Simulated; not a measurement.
# BaSi: what symmetry allows forces and stress to be

```xyz
4
Lattice="2.5140 -5.9645 0.0000 2.5140 5.9645 0.0000 0.0000 0.0000 4.1310" Properties=species:S:1:pos:R:3 pbc="T T T"
Ba    2.5140   -4.2944    1.0328
Ba    2.5140    4.2944    3.0983
Si    2.6640   -0.7396    1.0328
Si    2.5140    0.7396    3.0983
```

All numbers below come from DFT PBE, scalar-relativistic, plane waves, PAW.

Plane waves to 420 eV, a k mesh through Γ of 8×8×10 on the computed 4-atom cell and Gaussian smearing (0.10 eV); no spin polarisation.

This distorted cell has space group Pm, with 2 operations.

**Question.** Without a calculation: in which directions can each atom feel a force?

**Answer.** A force must be left unchanged by every operation that keeps its atom in place, so it lies in the space that those operations leave fixed. Atoms that the group maps onto each other feel forces of one size.
```
atom site symmetry operations at the site equivalent to atom allowed force (Cartesian)
 Ba1              m                       2                   1  in the plane normal to (0.00, 0.00, 1.00)
 Ba2              m                       2                   2  in the plane normal to (0.00, 0.00, 1.00)
 Si3              m                       2                   3  in the plane normal to (0.00, 0.00, 1.00)
 Si4              m                       2                   4  in the plane normal to (0.00, 0.00, 1.00)
```

That leaves 8 independent force components of 12, tied by 2 conditions that the forces sum to zero, so 6 remain. A relaxation in this cell that keeps the symmetry moves the atoms in these directions alone.

**Question.** And the stress tensor?

**Answer.** It must be invariant under the point group, which leaves 4 independent components: yz, xz vanish.

**Question.** Do the computed values obey this?

**Answer.** Yes. Forces (eV/Å):
```
Ba1  0.115  0.014  0.000
Ba2  0.267 -0.012  0.000
Si3 -0.431  0.480  0.000
Si4  0.049 -0.482  0.000
```

Stress (GPa, compression positive, xx yy zz yz xz xy): 0.90 0.40 0.49 0.00 0.00 0.12. The program imposes the same operations on density, forces and stress, so this confirms the analysis and is no independent test of the calculation.

Cost: 1 run of about 0.47 core-minutes, on Intel Xeon 6975P-C (Granite Rapids) (shared hosts).